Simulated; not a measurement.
A plane-wave DFT run (scalar-relativistic PAW potentials unless the input names others): input and command.

```yaml
crystal:
  lattice:
    - [4.0581567077, 0.0, 0.0]
    - [-2.0290783539, 3.5144668014, 0.0]
    - [0.0, 0.0, 6.6925281924]
  atoms:
    - { symbol: Ge, position: [0.6872798752, 0.3484232493, 0.0627911807] }
    - { symbol: Ge, position: [0.3127201248, 0.6515767507, 0.5627911807] }
    - { symbol: Ge, position: [0.6460534582, 0.3182434174, 0.4372088193] }
    - { symbol: Ge, position: [0.3539465418, 0.6817565826, 0.9372088193] }
basis:
  ecutwfc: 420
kpoints:
  mp_grid: { grid: [12, 12, 8] }
hamiltonian:
  xc: pbe
  hubbard: { sites: [{ species: Ge, l: f, u_eff: 4.0 }] }
scf:
  occupations: { method: gaussian, width: 0.15 }
  max_iter: 100
output:
  forces: true
  eigenvalues: true
  stress: true
```

```bash
dft run input.yaml --threads 2 --pin off --max-ram 5120MiB --backend cpu --events-out ev --progress --plain --runs-dir out
```

Will this input run?

The program refuses it, because of a U on a shell that isn't there (hamiltonian.hubbard: not typed → {"sites": [{"species": "Ge", "l": "f", "u_eff": 4.0}]}). Without that key it is accepted.

Abridged log:
```
Error: inconsistent input (hamiltonian.hubbard.sites[].l, hamiltonian.hubbard.sites[].shell): the file of Ge doesn't list 4f, and it can't be added: PBE doesn't bind the shell 4f of the free atom, whose level lies at +1.07 eV. Type an atom or ion with it (hamiltonian.pseudopotentials.projection_atoms), take another file or name another shell
```